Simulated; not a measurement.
# HfS2: one candidate of a structure search, part 2 of 2

Where does this trial cell of HfS2 go when cell and atoms are let free?

DFT PBE, scalar-relativistic, plane waves, PAW.

**4. Relaxing again on a mesh for the new cell**

input.yaml

```yaml
crystal:
  lattice:
    - [3.6514093665, -2.9e-09, 0.0]
    - [-1.8257046807, 3.1622132724, 0.0]
    - [0.0, 0.0, 6.8573447143]
  atoms:
    - { symbol: Hf, position: [0.0, 0.0, 0.0] }
    - { symbol: S, position: [0.6666666667, 0.3333333333, 0.7890123665] }
    - { symbol: S, position: [0.3333333333, 0.6666666667, 0.2109876335] }
basis:
  ecutwfc: 420
kpoints:
  mp_grid: { grid: [12, 12, 4] }
hamiltonian:
  xc: pbe
scf:
  occupations: { method: gaussian, width: 0.02 }
output:
  forces: true
  stress: true
  eigenvalues: true
  write_density: true
  write_potential: true
  elf: true
  volumetric_format: npy
relax:
  adjacent_minimum: "off"
  f_tol: 0.01
  max_steps: 80
  cell: { stress_tol: 0.05 }
```

Launch:

```bash
dft run input.yaml --threads 1 --pin off --max-ram 2560MiB --backend cpu --events-out ev --progress --plain --runs-dir out
```

Standard output:

```text
Warning: RAYON_NUM_THREADS=1 ignored (pool sized by the plan → 1); use --threads N
Engine: dft, x86_64-unknown-linux-gnu
Pseudopotentials: kind: paw
Pseudopotential: Hf, paw, valence charge 26, recommended cutoff 420 eV (normal), Hf.paw
Pseudopotential: S, paw, valence charge 6, recommended cutoff 420 eV (normal), S.paw
Functional definition: PBE
  parameter kappa = 0.804
  parameter beta = 0.06672455060314922
  exchange = pbe_x(kappa = kappa, mu = beta*pi^2/3)
  correlation = pbe_c(beta = beta)
Crystal: 3 atoms, lattice volume = 79.179 Å³
Basis set: ecut = 420 eV, 1511 PW (Γ), exchange–correlation on 50×50×96 points (8 copies of the dense FFT grid, shifted against one another)
Bands: 23, of which v1, the nominal top of the filled ones, is band 19 counted from 1 (18 counted from 0)
Symmetry: 12 space group operations
Space group: P-3m1 (ITA 164), of the structure as read, at distance tolerance 4.3e-5 Å
k-points: 69 of 576
Non-local potential: Hf, projectors of the file, l = 0: 3, l = 1: 2, l = 2: 2, l = 3: 3
Non-local potential: S, projectors of the file, l = 0: 2, l = 1: 2, l = 2: 2
PAW form: soft (Blöchl's): semilocal exchange-correlation on the pseudo side does not see the compensation charge
PAW one-centre angular grid: Hf, 590 points (default); XC on 64 Gauss nodes
PAW one-centre angular grid: S, 110 points (default); XC on 64 Gauss nodes
Initial density: superposition of atomic densities (neutral atoms: chi_scale 0, normalization atom), corrected by the library's trained network
Initial wavefunctions: pseudopotential atomic-orbital guess
Functional: x = pbe(κ = 0.804, μ = 0.2195149727645171), c = pbe(β = 0.06672455060314922)
SCF iter   1: F=—  HF=-17530.213933 eV  |F-HF|=—  |Δ(HF+E_count)|=         —  Δρ=1.48e-3  dr2=2.70e-3  ethr=1.77e-3  ⟨swp⟩=6.0  Hψ=7026  notcnv=0
preconditioner: auto → Resta (q_TF=auto, 2.414 Å⁻¹)  ε∞=4.8  [insulator: Δε(μ)=1.245 eV  Ē_g=11.680 eV  σ=0.020 eV  W_gap=1.00  n_scr=22 (ndim 8)  ℏωp=22.9 eV  f_vac=0.220  D(μ)=0.00/eV (n_scr^D=0)  ε∞_Penn≈4.8]
SCF iter   2: F=—  HF=-17530.212795 eV  |F-HF|=—  |Δ(HF+E_count)|=   1.14e-3  Δρ=8.75e-4  dr2=6.69e-4  ethr=7.09e-6  ⟨swp⟩=2.1  Hψ=3458  notcnv=0
SCF iter   3: F=—  HF=-17530.212949 eV  |F-HF|=—  |Δ(HF+E_count)|=   1.54e-4  Δρ=2.31e-4  dr2=1.85e-4  ethr=1.76e-6  ⟨swp⟩=2.0  Hψ=2061  notcnv=0
SCF iter   4: F=—  HF=-17530.212949 eV  |F-HF|=—  |Δ(HF+E_count)|=   5.94e-7  Δρ=8.65e-5  dr2=1.67e-5  ethr=4.86e-7  ⟨swp⟩=2.7  Hψ=2555  notcnv=0
SCF iter   5: F=—  HF=-17530.213035 eV  |F-HF|=—  |Δ(HF+E_count)|=   8.60e-5  Δρ=7.12e-5  dr2=7.10e-6  ethr=4.40e-8  ⟨swp⟩=2.0  Hψ=2876  notcnv=0
SCF iter   6: F=—  HF=-17530.213039 eV  |F-HF|=—  |Δ(HF+E_count)|=   3.28e-6  Δρ=2.01e-5  dr2=5.45e-7  ethr=1.87e-8  ⟨swp⟩=2.0  Hψ=2618  notcnv=0
SCF iter   7: F=-17530.213039 eV  HF=-17530.213039 eV  |F-HF|=4.64e-8  |Δ(HF+E_count)|=   4.00e-7  Δρ=7.73e-6  dr2=6.75e-8  ethr=2.63e-10  ⟨swp⟩=10.0  Hψ=12485  notcnv=0
SCF 1 converged in 7 iterations: F = -17530.213039 eV  dr2 = 6.75e-8
relax step   1: F+E_penalty+E_count = -17530.21303923 eV  Δ(F+E_penalty+E_count) = +0.000e0 eV  max|allowed force component| = 1.111e-3 eV/Å  Δτ_max = 0.0000 Å  P = -0.000 GPa  Ω = 79.179 Å³  (7 SCF iters, dr2 threshold 1.00e-7 eV, accepted)
Initial density: handed on by an earlier stage of this run
Initial wavefunctions: pseudopotential atomic-orbital guess (no wavefunctions were taken with the density)
iter 1 solved again at ethr=2.78e-7 eV; its pass at ethr=3.10e-3 eV (dr2=1.06e-4 eV) is discarded
SCF iter   1: F=—  HF=-17530.212959 eV  |F-HF|=—  |Δ(HF+E_count)|=         —  Δρ=7.61e-6  dr2=6.25e-8  ethr=2.78e-7  ⟨swp⟩=3.9  Hψ=11532  notcnv=0
eigensolver tolerance schedule: the retry pair's looser diagonalisation over-reported the residual by 1692.87 of it (diagonalisation noise at 0.18 of the residual, at the tolerance the schedule requests for it); recorded, not acted on — ethr = c·dr2/N_el stays at c = 1.0e-1
preconditioner: auto → Resta (q_TF=auto, 2.414 Å⁻¹)  ε∞=4.8  [insulator: Δε(μ)=1.251 eV  Ē_g=11.679 eV  σ=0.020 eV  W_gap=1.00  n_scr=22 (ndim 8)  ℏωp=22.9 eV  f_vac=0.219  D(μ)=0.00/eV (n_scr^D=0)  ε∞_Penn≈4.8]
SCF iter   2: F=—  HF=-17530.213039 eV  |F-HF|=—  |Δ(HF+E_count)|=   8.06e-5  Δρ=5.15e-6  dr2=2.77e-8  ethr=1.64e-10  ⟨swp⟩=2.9  Hψ=3161  notcnv=0
Step cancelled. What follows is not a result of the run: it is the report of the last solve that finished, which converged after 7 SCF iterations.
Free energy (F): -17530.213039 eV
Harris-Foulkes:  -17530.213039 eV  (|F-HF|=4.64e-8)
Internal energy: -17530.213039 eV  (E = F + TS)
E sigma→0 (E₀):  -17530.213039 eV
Fermi energy:    7.190992 eV
--- Per-component energies (eV) ---
  E_band       = -298.857043
  E_kinetic    = 633.021316
  E_local      = -9593.421217  (includes V_loc(G=0)·N_el)
  E_nonlocal   = -1187.006692
  E_hartree    = 4436.505822
  E_xc         = -493.574675
  E_vxc        = -440.056574  (∫ρ·V_xc dr)
  E_paw        = -8127.196488  (= ΣΔE_a)
  E_vpaw       = 1415.610748  (= ΣTr[D̂ρ^β])
  E_aug_tail   = 0.000002  (compensation charges beyond the density's cutoff)
  E_ewald      = -3198.541106
  E_smearing   = -0.000000  (= −TS)
  E_closure    = 0.000000  (closes the sum)
  Σ components = -17530.213039   (vs F -17530.213039, Δ=0.00e0)
--- Forces (eV/Å), atoms counted from 1 ---
  atom   1  Hf     0.00000000     0.00000000     0.00000000
  atom   2  S      0.00000000     0.00000000     0.00111118
  atom   3  S     -0.00000000    -0.00000000    -0.00111118
  max |Σ_I F_I| component: 9.25e-18 eV/Å
--- Stress (GPa, compression-positive) ---
        0.001560      -0.000000       0.000000
       -0.000000       0.001560       0.000000
        0.000000       0.000000      -0.003844
  P = ⅓ Tr σ = -0.0002 GPa (-0.002 kbar)
--- Band table (eV; the first three rows and the last of 69) ---
  k-point 0: bands = ["-55.3876", "-24.0600", "-23.9532", "-23.9532", "-6.2311", "-5.5021", "-5.3494", "-5.3281", "-5.3281", "-5.3219", "-5.3219", "-5.3089", "-4.6287", "2.4035", "3.9588", "3.9588", "6.0911", "6.5656", "6.5656", "8.6351", "8.6351", "9.2740", "11.7803"]
  k-point 1: bands = ["-55.3876", "-24.0600", "-23.9532", "-23.9532", "-6.2142", "-5.5067", "-5.3494", "-5.3281", "-5.3281", "-5.3220", "-5.3220", "-5.3089", "-4.6555", "2.5523", "3.9610", "3.9610", "5.7391", "6.5571", "6.5571", "8.6322", "8.6322", "9.3991", "12.2582"]
  k-point 2: bands = ["-55.3876", "-24.0600", "-23.9532", "-23.9532", "-6.1967", "-5.5117", "-5.3494", "-5.3281", "-5.3281", "-5.3219", "-5.3219", "-5.3089", "-4.6824", "2.7249", "3.9632", "3.9632", "5.3954", "6.5487", "6.5487", "8.6293", "8.6293", "9.4848", "12.2966"]
  k-point 68: bands = ["-55.3810", "-24.0780", "-24.0780", "-24.0203", "-5.4029", "-5.4029", "-5.3386", "-5.3333", "-5.3295", "-5.3295", "-5.3125", "-4.7045", "-4.7045", "2.8993", "3.1665", "3.1665", "4.7608", "4.7842", "4.7842", "9.3708", "10.1101", "10.1101", "12.6061"]
End of that report.
Error: SIGTERM received: cancelled by the caller after 2 completed SCF iterations
```

Run time: 43 s. Hardware: 1 thread of Intel Xeon at 2.50GHz (Skylake/Cascade Lake), shared host.

It was stopped at the time limit.

**5. Outcome**

What follows sums up all 2 parts. Changes of volume or cell count from the first structure of part 1.

```
                              quantity                                                                       value
symmetry at the end (tolerance 0.02 Å)                                                 space group P-3m1 (No. 164)
                     conventional cell  a = 3.651 Å, b = 3.651 Å, c = 6.857 Å, α = 90.00°, β = 90.00°, γ = 120.00°
                                volume                                                               26.39 Å³/atom
              energy over the elements                                                               -1.58 eV/atom
                       gap on the mesh                                                                     1.25 eV
```

In words: The space group P-3m1 (No. 164) is kept, and the volume per atom grows by 14.0 % from the first guess. A negative formation energy is needed for stability but isn't enough; other structures and compounds were not set against it here. No finished test with a distortion of lower symmetry is shown, so the end may be a saddle point. These runs have no spin-orbit coupling; with Hf it would split and shift bands. Layers here are held mostly by dispersion, which this level lacks, so their spacing and the stiffness across them are unreliable there. Measured lattice constant a of HfS2: 3.63 Å (quoted in “Stress-Tuned Optical Transitions in Layered 1T-MX2 (M=Hf, Zr, Sn; X=S, Se) Crystals”, 2022, pmc:9565717). This calculation gives 3.651 Å (+0.6 %). That is the cell relaxed with PBE. Against the measured lattice constant c of HfS2, 5.86 Å (quoted in “Stress-Tuned Optical Transitions in Layered 1T-MX2 (M=Hf, Zr, Sn; X=S, Se) Crystals”, 2022, pmc:9565717), the calculated 6.857 Å is off by +17.0 %. So large a difference can come from the functional (as between layers that it hardly binds), but also from another choice of axes, another phase or a misread value. The calculation is for a static lattice.
